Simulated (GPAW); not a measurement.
The system is HfTe2.

```
Hf Te
1.0
     3.99240    0.00000    0.00000
    -1.99620    3.45752    0.00000
     0.00000    0.00000    7.03236
Hf Te
1 2
Cartesian
  0.0000 0.0000 0.0000
  1.9962 1.1525 5.2933
  0.0000 2.3050 1.7391
```

The cell is a database's computed one.

- Program: GPAW 26.7.0
- Task: relaxation of cell and atoms
- Functional: PBEsol
- Potentials or basis: PAW data sets generated in the run's folder for this functional
- Cutoff: 600 eV
- Basis: pw
- k mesh: 8 × 8 × 4
- Occupations: fermi-dirac, width 0.05 eV
- Spin: no spin polarisation

At the start: pressure -2.2 GPa; volume 32.36 Å³/atom.

Task: Where does the relaxation end?

Result: Over 12 steps the energy falls by 26.1 meV/atom and the volume is 28.56 Å³/atom (-11.7 %); space group P-3m1 (No. 164, to 0.05 Å).

The path:
```
step  energy change (eV)  largest force (eV/Å)  pressure (GPa)  volume (Å³)
   1              0.0000                0.0258           -2.16        97.07
   2             -0.0082                0.0347           -1.80        96.47
   3             -0.0300                0.3347            0.16        93.23
   4             -0.0334                0.3220            0.23        92.85
   5             -0.0488                0.0947           -0.05        90.63
   6             -0.0496                0.0474           -0.16        90.20
   7             -0.0505                0.0161           -0.21        89.76
   8             -0.0528                0.0314           -0.27        88.82
   9             -0.0577                0.0949           -0.29        87.19
  10             -0.0663                0.1678           -0.26        84.95
  11             -0.0732                0.1622           -0.15        84.19
  12             -0.0782                0.0332           -0.20        85.67
```

Final structure:
```yaml
crystal:
  lattice:
    - [3.87970, 0.00000, 0.00000]
    - [-1.93985, 3.35992, 0.00000]
    - [0.00000, 0.00000, 6.57194]
  atoms:
    - { symbol: Hf, position: [0.00000, 0.00000, 0.00000] }
    - { symbol: Te, position: [0.66667, 0.33333, 0.72919] }
    - { symbol: Te, position: [0.33333, 0.66667, 0.27081] }
```

Caveat: the real-space grid changes only in steps as the cell moves; this functional lacks dispersion, which binds the layers, so the pressure and a relaxed spacing across them are unreliable.

Run time: the PBEsol cell relaxation behind this (3 atoms in its input) needed 8.6 min on one thread of Arm Neoverse V2. The host was shared with other jobs.
